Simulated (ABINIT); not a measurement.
# Nb3Si (Pm-3m) in ABINIT: notebook

One crystal, Nb3Si, is run at these levels: LDA, PBEsol; tasks: equation of state.

Program: ABINIT 10.8.3 (patched build). These are calculated values, not measurements. Logs are shortened: lines on timing, memory, paths and dates and some standing lists are left out, and cuts for length are marked. The log counts tension as positive stress, the text compression.

## Step 1: The structure

The structure is cubic, space group Pm-3m (No. 221). The conventional cell has a = 4.220 Å, b = 4.220 Å, c = 4.220 Å, α = 90.00°, β = 90.00°, γ = 90.00°. Nb (site symmetry 4/mmm) is surrounded by 8 Nb at 2.98 Å and 4 Si at 2.98 Å. Around Si (site symmetry m-3m) lie 12 Nb at 2.98 Å.

## Step 2: Equation of state, LDA

run.abi

```
ndtset 7
getwfk -1
scalecart1 3*0.9795861087
scalecart2 3*0.9864848297
scalecart3 3*0.9932883884
scalecart4 3*1.0000000000
scalecart5 3*1.0066227096
scalecart6 3*1.0131594038
scalecart7 3*1.0196128224

pp_dirpath "./"
pseudos "Nb.LDA_PW-JTH.xml, Si.LDA_PW-JTH.xml"

acell 7.9746442459 7.9746442459 7.9746442459
rprim
     1.0000000000     0.0000000000     0.0000000000
     0.0000000000     1.0000000000     0.0000000000
     0.0000000000     0.0000000000     1.0000000000
ntypat 2
znucl 41 14
natom 4
typat 1 1 1 2
xred
     0.5000000000     0.5000000000     0.0000000000
     0.5000000000     0.0000000000     0.5000000000
     0.0000000000     0.5000000000     0.5000000000
     0.0000000000     0.0000000000     0.0000000000

ecut 435.382180 eV
pawecutdg 32.0

kptopt 1
ngkpt 6 6 6
nshiftk 1
shiftk 0.0 0.0 0.0

ixc 7

nband 26
occopt 3
tsmear 0.05 eV

nstep 100
tolvrs 1.0e-9

iomode 3
prtwf 1
prtden 0
prteig 0
prtebands 0
enunit 1
```

Potentials or basis: JTH PAW LDA v2.0.

Launch:

```
> abinit run.abi > log 2>&1
```

run.abo:

```text
.Version 10.8.3 of ABINIT
 DATASET    1 : space group Pm -3 m (#221); Bravais cP (primitive cubic)
================================================================================
 Values of the parameters that define the memory need for DATASET  1.
     intxc =       0    ionmov =       0      iscf =      17    lmnmax =      18
     lnmax =       6     mgfft =      30  mpssoang =       3    mqgrid =    3001
     natom =       4  nloc_mem =       2    nspden =       1   nspinor =       1
    nsppol =       1      nsym =      48    n1xccc =       1    ntypat =       2
    occopt =       3   xclevel =       1
       mpw =        1470          nfft =       27000          nkpt =          20
 PAW method is used; the additional fine FFT grid is defined by:
   mgfftf=        40    nfftf =     64000
================================================================================
================================================================================
[... 71 lines left out ...]
 DATASET    7 : space group Pm -3 m (#221); Bravais cP (primitive cubic)
================================================================================
 Values of the parameters that define the memory need for DATASET  7.
     intxc =       0    ionmov =       0      iscf =      17    lmnmax =      18
     lnmax =       6     mgfft =      30  mpssoang =       3    mqgrid =    3001
     natom =       4  nloc_mem =       2    nspden =       1   nspinor =       1
    nsppol =       1      nsym =      48    n1xccc =       1    ntypat =       2
    occopt =       3   xclevel =       1
       mpw =        1662          nfft =       27000          nkpt =          20
 PAW method is used; the additional fine FFT grid is defined by:
   mgfftf=        45    nfftf =     91125
================================================================================
================================================================================

--------------------------------------------------------------------------------
------------- Echo of variables that govern the present computation ------------
--------------------------------------------------------------------------------
 -outvars: echo values of preprocessed input variables --------
            acell      7.9746442459E+00  7.9746442459E+00  7.9746442459E+00 Bohr
              amu      9.29063800E+01  2.80855000E+01
             ecut      1.60000000E+01 Hartree
           enunit           1
           getwfk          -1
              ixc           7
           jdtset        1    2    3    4    5    6    7
         kptrlatt        6    0    0      0    6    0      0    0    6
          kptrlen1     4.68711044E+01
          kptrlen2     4.72011934E+01
          kptrlen3     4.75267292E+01
          kptrlen4     4.78478655E+01
          kptrlen5     4.81647480E+01
          kptrlen6     4.84775149E+01
          kptrlen7     4.87862972E+01
            natom           4
            nband          26
           ndtset           7
            ngfft          30      30      30
          ngfftdg1         40      40      40
          ngfftdg2         45      45      45
          ngfftdg3         45      45      45
          ngfftdg4         45      45      45
          ngfftdg5         45      45      45
          ngfftdg6         45      45      45
          ngfftdg7         45      45      45
             nkpt          20
            nstep         100
             nsym          48
           ntypat           2
           occopt           3
        pawecutdg      3.20000000E+01 Hartree
           prtden           0
        prtebands           0
           prteig           0
            rprim1     9.7958610870E-01  0.0000000000E+00  0.0000000000E+00
                       0.0000000000E+00  9.7958610870E-01  0.0000000000E+00
                       0.0000000000E+00  0.0000000000E+00  9.7958610870E-01
            rprim2     9.8648482970E-01  0.0000000000E+00  0.0000000000E+00
                       0.0000000000E+00  9.8648482970E-01  0.0000000000E+00
                       0.0000000000E+00  0.0000000000E+00  9.8648482970E-01
            rprim3     9.9328838840E-01  0.0000000000E+00  0.0000000000E+00
                       0.0000000000E+00  9.9328838840E-01  0.0000000000E+00
                       0.0000000000E+00  0.0000000000E+00  9.9328838840E-01
[... 17 lines left out ...]
           xangst1     2.0669266879E+00  2.0669266879E+00  0.0000000000E+00
                       2.0669266879E+00  0.0000000000E+00  2.0669266879E+00
                       0.0000000000E+00  2.0669266879E+00  2.0669266879E+00
                       0.0000000000E+00  0.0000000000E+00  0.0000000000E+00
           xangst2     2.0814829892E+00  2.0814829892E+00  0.0000000000E+00
                       2.0814829892E+00  0.0000000000E+00  2.0814829892E+00
                       0.0000000000E+00  2.0814829892E+00  2.0814829892E+00
                       0.0000000000E+00  0.0000000000E+00  0.0000000000E+00
           xangst3     2.0958384981E+00  2.0958384981E+00  0.0000000000E+00
                       2.0958384981E+00  0.0000000000E+00  2.0958384981E+00
                       0.0000000000E+00  2.0958384981E+00  2.0958384981E+00
                       0.0000000000E+00  0.0000000000E+00  0.0000000000E+00
           xangst4     2.1099999986E+00  2.1099999986E+00  0.0000000000E+00
                       2.1099999986E+00  0.0000000000E+00  2.1099999986E+00
                       0.0000000000E+00  2.1099999986E+00  2.1099999986E+00
                       0.0000000000E+00  0.0000000000E+00  0.0000000000E+00
           xangst5     2.1239739158E+00  2.1239739158E+00  0.0000000000E+00
[... 24 lines left out ...]
                       3.9873221230E+00  0.0000000000E+00  3.9873221230E+00
                       0.0000000000E+00  3.9873221230E+00  3.9873221230E+00
                       0.0000000000E+00  0.0000000000E+00  0.0000000000E+00
            xcart5     4.0137289995E+00  4.0137289995E+00  0.0000000000E+00
                       4.0137289995E+00  0.0000000000E+00  4.0137289995E+00
                       0.0000000000E+00  4.0137289995E+00  4.0137289995E+00
                       0.0000000000E+00  0.0000000000E+00  0.0000000000E+00
            xcart6     4.0397929048E+00  4.0397929048E+00  0.0000000000E+00
                       4.0397929048E+00  0.0000000000E+00  4.0397929048E+00
                       0.0000000000E+00  4.0397929048E+00  4.0397929048E+00
                       0.0000000000E+00  0.0000000000E+00  0.0000000000E+00
            xcart7     4.0655247636E+00  4.0655247636E+00  0.0000000000E+00
                       4.0655247636E+00  0.0000000000E+00  4.0655247636E+00
                       0.0000000000E+00  4.0655247636E+00  4.0655247636E+00
                       0.0000000000E+00  0.0000000000E+00  0.0000000000E+00
             xred      5.0000000000E-01  5.0000000000E-01  0.0000000000E+00
                       5.0000000000E-01  0.0000000000E+00  5.0000000000E-01
                       0.0000000000E+00  5.0000000000E-01  5.0000000000E-01
                       0.0000000000E+00  0.0000000000E+00  0.0000000000E+00
            znucl       41.00000   14.00000

================================================================================

 chkinp: Checking input parameters for consistency, jdtset=   1.

 chkinp: Checking input parameters for consistency, jdtset=   2.
[... 40 lines left out ...]
 getcut: wavevector=  0.0000  0.0000  0.0000  ngfft=  40  40  40
         ecut(hartree)=     32.000   => boxcut(ratio)=   2.01079

--- Pseudopotential description ------------------------------------------------
- pspini: atom type   1  psp file is ./Nb.LDA_PW-JTH.xml
 Pseudopotential format is: paw10
 basis_size (lnmax)=  6 (lmn_size= 18), orbitals=   0   0   1   1   2   2
 Spheres core radius: rc_sph= 2.22094190
 Shapefunction is BESSEL type: shapef(r,l)=aa(1,l)*jl(q(1,l)*r)+aa(2,l)*jl(q(2,l)*r)
 Radius for shape functions =  1.90969629
 Compensation charge density is not taken into account in XC energy/potential

- pspini: atom type   2  psp file is ./Si.LDA_PW-JTH.xml
 Pseudopotential format is: paw10
 basis_size (lnmax)=  4 (lmn_size=  8), orbitals=   0   0   1   1
 Spheres core radius: rc_sph= 1.90944987
 Shapefunction is BESSEL type: shapef(r,l)=aa(1,l)*jl(q(1,l)*r)+aa(2,l)*jl(q(2,l)*r)
 Radius for shape functions =  1.60149249
 Compensation charge density is not taken into account in XC energy/potential

   2.16297696E+03                                ecore*ucvol(ha*bohr**3)
--------------------------------------------------------------------------------

================================================================================

--- !BeginCycle
iteration_state: {dtset: 1, }
solver: {iscf: 17, nstep: 100, nline: 4, wfoptalg: 10, }
tolerances: {tolvrs: 1.00E-09, }
...
[... 1346 lines left out ...]
-Cartesian components of stress tensor (GPa)         [Pressure= -2.8080E+01 GPa]
- sigma(1 1)=  2.80804894E+01  sigma(3 2)=  0.00000000E+00
- sigma(2 2)=  2.80804894E+01  sigma(3 1)=  0.00000000E+00
- sigma(3 3)=  2.80804894E+01  sigma(2 1)=  0.00000000E+00

== END DATASET(S) ==============================================================
================================================================================

 -outvars: echo values of variables after computation  --------
            acell      7.9746442459E+00  7.9746442459E+00  7.9746442459E+00 Bohr
           etotal1    -1.7721688730E+02
           etotal2    -1.7721095819E+02
           etotal3    -1.7720417262E+02
           etotal4    -1.7719661961E+02
           etotal5    -1.7718839076E+02
           etotal6    -1.7717957651E+02
           etotal7    -1.7717024280E+02
            fcart1    -0.0000000000E+00 -0.0000000000E+00 -0.0000000000E+00
                      -0.0000000000E+00 -0.0000000000E+00 -0.0000000000E+00
                      -0.0000000000E+00 -0.0000000000E+00 -0.0000000000E+00
                      -0.0000000000E+00 -0.0000000000E+00 -0.0000000000E+00
            fcart2    -0.0000000000E+00 -0.0000000000E+00 -0.0000000000E+00
                      -0.0000000000E+00 -0.0000000000E+00 -0.0000000000E+00
                      -0.0000000000E+00 -0.0000000000E+00 -0.0000000000E+00
                      -0.0000000000E+00 -0.0000000000E+00 -0.0000000000E+00
            fcart3    -0.0000000000E+00 -0.0000000000E+00 -0.0000000000E+00
                      -0.0000000000E+00 -0.0000000000E+00 -0.0000000000E+00
[... 66 lines left out ...]
                       2.1099999986E+00  0.0000000000E+00  2.1099999986E+00
                       0.0000000000E+00  2.1099999986E+00  2.1099999986E+00
                       0.0000000000E+00  0.0000000000E+00  0.0000000000E+00
           xangst5     2.1239739158E+00  2.1239739158E+00  0.0000000000E+00
                       2.1239739158E+00  0.0000000000E+00  2.1239739158E+00
                       0.0000000000E+00  2.1239739158E+00  2.1239739158E+00
                       0.0000000000E+00  0.0000000000E+00  0.0000000000E+00
           xangst6     2.1377663406E+00  2.1377663406E+00  0.0000000000E+00
                       2.1377663406E+00  0.0000000000E+00  2.1377663406E+00
                       0.0000000000E+00  2.1377663406E+00  2.1377663406E+00
                       0.0000000000E+00  0.0000000000E+00  0.0000000000E+00
           xangst7     2.1513830538E+00  2.1513830538E+00  0.0000000000E+00
                       2.1513830538E+00  0.0000000000E+00  2.1513830538E+00
                       0.0000000000E+00  2.1513830538E+00  2.1513830538E+00
                       0.0000000000E+00  0.0000000000E+00  0.0000000000E+00
             xred      5.0000000000E-01  5.0000000000E-01  0.0000000000E+00
                       5.0000000000E-01  0.0000000000E+00  5.0000000000E-01
                       0.0000000000E+00  5.0000000000E-01  5.0000000000E-01
                       0.0000000000E+00  0.0000000000E+00  0.0000000000E+00
 Calculation completed.
```

It took 2.3 min on 1 thread of Arm Neoverse V2, shared host; peak memory 0.14 GiB.

Results:

| Property | Result |
| --- | --- |
| Equilibrium volume | 16.07 Å³/atom (rough: see the caveat) |
| Bulk modulus | 206 GPa (rough) |

Energy against volume, from the lowest point:
```csv
volume (Å³/atom),energy (meV/atom)
17.661,0.00
18.036,40.33
18.412,86.50
18.788,137.88
19.164,193.86
19.539,253.82
19.915,317.32
```

Caveat: pressures at fixed basis lie under the slope of the energies; the minimum lies near or beyond the end of the volumes run.

## Step 3: Equation of state, PBEsol

run.abi: that of step 2 with these lines changed.

```diff
@@ -11,3 +11,3 @@
 pp_dirpath "./"
-pseudos "Nb.LDA_PW-JTH.xml, Si.LDA_PW-JTH.xml"
+pseudos "Nb.GGA_PBE-JTH.xml, Si.GGA_PBE-JTH.xml"
 
@@ -30,2 +30,3 @@
 pawecutdg 32.0
+pawxcdev 0
 
@@ -36,3 +37,3 @@
 
-ixc 7
+ixc -116133
```

Potentials or basis: JTH PAW PBE v2.0.

Launch:

```
> abinit run.abi > log 2>&1
```

Run time: 4.2 min. Hardware: 1 thread of Arm Neoverse V2, shared host; peak memory 0.16 GiB.

Results (log left out):

```yaml
Equilibrium_volume: "16.38 Å³/atom (rough: see the caveat)"
Bulk_modulus: 196 GPa (rough)
```

Energy against volume, from the lowest point:
```csv
volume (Å³/atom),energy (meV/atom)
17.661,0.00
18.036,32.72
18.412,71.55
18.788,115.89
19.164,165.11
19.539,218.57
19.915,275.82
```

Caveat: pressures at fixed basis lie under the slope of the energies; the minimum lies near or beyond the end of the volumes run; the PAW data sets were made with another functional, which shifts forces and pressure a little.

## Step 4: For comparison

An earlier run on the cell as given: functional PBE; potentials or basis JTH PAW PBE v2.0; cutoff 435 eV; k mesh 6 × 6 × 6; occupations fermi-dirac, width 0.05 eV; no spin polarisation.

- Pressure: -15.8 GPa
- Band gap on the k mesh: none (metal or under the smearing width)
- Valence electrons inside the program's atomic spheres: Nb 10.09; Si 1.43
